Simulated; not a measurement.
AlRh: competing structures

Computed with DFT PBE, scalar-relativistic, plane waves, PAW. All cells share a 420 eV cutoff and Γ-centred k meshes spaced at most about 0.3 Å⁻¹ (about 0.25 or finer for metals, 2π included). No spin polarisation.

Energies over the elements count from the elements' standard structures at the same level, with no fitted energy shifts.

Temperature and zero-point effects are left out. Larger cells and other orderings weren't all tried, so the list isn't exhaustive.

Invented guesses and database cells were relaxed alike, and ends that match in structure were merged. ΔE counts from the first row. Coordination counts all near atoms (those within 1.25 times the shortest distance at each site; a plus sign parts nearer from farther groups). The ends were matched against large subsets of the Crystallography Open Database and the Materials Project, so a missing match doesn't prove that a structure is unreported.

```json
{"#": "1", "reached from": "a Materials Project cell", "type and space group": "caesium chloride, Pm-3m (No. 221)", "atoms": "2", "Å³/atom": "13.5", "coordination": "Al 8+6, Rh 8+6", "ΔE (meV/atom)": "0", "gap on mesh (eV)": "0.00", "in databases": "Materials Project"}
{"#": "2", "reached from": "WN type (P-6m2)", "type and space group": "P-6m2 (No. 187)", "atoms": "2", "Å³/atom": "14.3", "coordination": "Al 6+6, Rh 6+6", "ΔE (meV/atom)": "289", "gap on mesh (eV)": "0.00", "in databases": "no match"}
{"#": "3", "reached from": "random cell", "type and space group": "P-3m1 (No. 164)", "atoms": "4", "Å³/atom": "18.1", "coordination": "Al 3+3, Rh 4+1", "ΔE (meV/atom)": "994", "gap on mesh (eV)": "0.00", "in databases": "no match"}
{"#": "4", "reached from": "random cell", "type and space group": "P4/mmm (No. 123)", "atoms": "2", "Å³/atom": "17.2", "coordination": "Al 2+4, Rh 2+4", "ΔE (meV/atom)": "1392", "gap on mesh (eV)": "0.00", "in databases": "no match"}
```

The lowest: Space group Pm-3m (No. 221), cubic, a = 3.001 Å. Around Al lie 8 Rh at 2.60 Å and 6 Al at 3.00 Å; Rh has 8 Al at 2.60 Å and 6 Rh at 3.00 Å. Its energy over the elements is −1.08 eV/atom. Whether it is stable depends on the other phases of the system, which aren't compared here. Materials Project cells can be hypothetical, and an observed structure of this formula, if there is one, may be missing.

```
Al Rh
1.0
     3.00101    0.00000    0.00000
     0.00000    3.00101    0.00000
     0.00000    0.00000    3.00101
Al Rh
1 1
Direct
  0.00000 0.00000 0.00000
  0.50000 0.50000 0.50000
```

The second: Space group P-6m2 (No. 187), hexagonal, a = 2.941 Å, c = 3.822 Å. Al has 6 Rh at 2.56 Å and 6 Al at 2.94 Å; Rh has 6 Al at 2.56 Å and 6 Rh at 2.94 Å. Counting all near atoms, the first has Al 8+6, Rh 8+6 and the second has Al 6+6, Rh 6+6. Shaken at random and relaxed again, row 3 falls into row 1, 0.99 eV/atom lower, so it is a saddle point or a shallow minimum. Cells without such a test can be saddle points. Some types were kept out of the candidates beforehand, so the set may lack a known form.
